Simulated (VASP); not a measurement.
Runs of VASP 6.6.1 on NbGa3. It takes space group I4/mmm (No. 139, tetragonal). The conventional cell has a = 3.793 Å, b = 3.793 Å, c = 8.705 Å, α = 90.00°, β = 90.00°, γ = 90.00°. Nb (site symmetry 4/mmm) has 12 Ga at 2.68 to 2.89 Å as nearest neighbours. Ga (site symmetry 4/mmm) is surrounded by 4 Nb at 2.68 Å and 8 Ga at 2.89 Å. Ga (site symmetry -4m2) has 8 Ga at 2.68 to 2.89 Å and 4 Nb at 2.89 Å as nearest neighbours. 

```tsv
k mesh	cutoff (eV)	mesh quality	gap on the mesh (eV)	pressure (GPa)
12 × 12 × 12	350	not flagged	none	-2.2
12 × 12 × 12	700	not flagged	none	-1.7
8 × 8 × 8	520	not flagged	none	-1.7
16 × 16 × 16	520	not flagged	none	-1.8
6 × 6 × 6	520	coarse	none	-1.8
12 × 12 × 12	450	not flagged	none	(a)
4 × 4 × 4	520	coarse	none	-1.5
12 × 12 × 12	600	not flagged	none	-1.8
```

Alike in all rows: task single point; level PBEsol; potentials or basis VASP PAW PBE potentials, release 64 (Nb_sv, Ga_d); no spin polarisation; cell as given; smearing gaussian 0.1 eV.

Task: Fill in the values left out.

Result: (a) -2.0.

Caveats: some runs use coarse meshes; the PAW data sets were made with another functional, which shifts forces and pressure a little; the cutoff is under 1.25 times the usual one of these potentials, so pressure, stress and relaxed cells hold a basis-set (Pulay) error (some runs).

A k mesh can miss the band edges, and the runs leave out spin-orbit coupling on Ga, Nb.

A gap of «none» marks a metal or a gap under the smearing width.

Cost: 8 timed runs behind this (PBEsol single point; inputs of 4 atoms) took 21 s to 7.6 min of wall time each (median 1.9 min), on one MPI rank of Intel Xeon 6975P-C (Granite Rapids). Launch command: `mpirun -np 1 vasp_std > vasp.out`. The hosts were shared with other jobs.
